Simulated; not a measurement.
Input and command of a calculation (plane waves; scalar-relativistic PAW potentials unless the input names others):

```yaml
crystal:
  lattice:
    - [3.302505916, 0.0, 0.0]
    - [0.0, 3.302505916, 0.0]
    - [0.0, 0.0, 3.302505916]
  atoms:
    - { symbol: zr, position: [0.5, 0.5, 0.5] }
    - { symbol: Ru, position: [0.0, 0.0, 0.0] }
basis:
  ecutwfc: 420
kpoints:
  mp_grid: { grid: [14, 14, 14] }
hamiltonian:
  xc: pbe
scf:
  occupations: { method: gaussian, width: 0.1 }
  max_iter: 80
output:
  forces: true
  eigenvalues: true
  stress: true
```

```bash
dft run input.yaml --threads 1 --pin off --max-ram 2560MiB --backend cpu --events-out ev --progress --plain --runs-dir out
```

Will this input run?

The program refuses it, because of an unknown element (crystal.atoms[0].symbol: "Zr" → "zr"). With the sound run's settings it is accepted.

Abridged log:
```
Error: YAML parse error: error: line 7 column 17: `zr` is not an element symbol (H … Og, case-exact)
 --> <input>:7:17
  |
5 |     - [0.0, 0.0, 3.302505916]
6 |   atoms:
7 |     - { symbol: zr, position: [0.5, 0.5, 0.5] }
  |                 ^ `zr` is not an element symbol (H … Og, case-exact)
8 |     - { symbol: Ru, position: [0.0, 0.0, 0.0] }
9 | basis:
  |
```